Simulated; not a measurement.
**Ta2C: random displacements**

All numbers below come from an electronic-structure code, DFT PBEsol, scalar-relativistic, plane waves, PAW. Cutoff 420 eV, Γ-centred 10×10×10 k-points, Gaussian smearing of 0.15 eV. Spin–orbit coupling is left out, which can shift energies with elements as heavy as these. No spin polarisation. Energies are free energies at this smearing, counted from the undisturbed cell; pressure is positive in compression.

The starting cell (relaxed at this level):

```
Ta C
1.0
    -3.09530    0.00000    4.92108
    -3.09530    0.00000   -4.92108
     3.09530   -5.36122    0.00000
Ta C
8 4
Direct
  0.45977 0.20690 0.16667
  0.45977 0.20690 0.66667
  0.95977 0.70690 0.16667
  0.95977 0.70690 0.66667
  0.54023 0.79310 0.33333
  0.54023 0.79310 0.83333
  0.04023 0.29310 0.33333
  0.04023 0.29310 0.83333
  0.50000 0.50000 0.00000
  0.50000 0.50000 0.50000
  0.00000 0.00000 0.00000
  0.00000 0.00000 0.50000
```

The atoms are displaced (Å, in the unstrained cell):

```tsv
atom	ux	uy	uz
Ta1	-0.017	-0.051	0.112
Ta2	-0.002	-0.273	-0.038
Ta3	0.183	-0.106	-0.043
Ta4	0.100	0.424	-0.069
Ta5	-0.045	0.181	0.069
Ta6	-0.082	0.004	-0.006
Ta7	0.074	-0.001	-0.054
Ta8	-0.163	-0.184	0.104
C9	-0.083	-0.109	-0.152
C10	-0.165	0.242	-0.056
C11	0.016	-0.026	0.049
C12	0.185	-0.099	0.085
```

Strain (Voigt, engineering shear): (-0.0455, -0.0579, -0.0001, -0.0398, 0.0130, -0.1205).

(1) What are the energy change, the stress and the forces?

## Answers

(1) ΔE = 1229.7 meV/atom; stress (xx, yy, zz, yz, xz, xy; compression positive) (66.43, 90.85, 52.70, 11.97, -18.80, 30.13) GPa.
```
atom Fx (eV/Å) Fy Fz
 Ta1       6.59    7.81    0.90
 Ta2       0.29    5.78    2.57
 Ta3      -7.43    2.36    3.88
 Ta4      -2.32  -15.84    6.89
 Ta5      -0.37  -13.54  -10.62
 Ta6      -0.09    2.07   -0.91
 Ta7      -1.91   -1.05    2.44
 Ta8       8.42    7.05   -5.10
  C9      -2.74    6.81    8.05
 C10       6.72   -2.62   -5.00
 C11      -0.36    1.18    0.70
 C12      -6.80   -0.02   -3.79
```

Cost: 1 run of about 2.3 core-minutes, on AMD EPYC 9R45 (Zen 5) (shared hosts).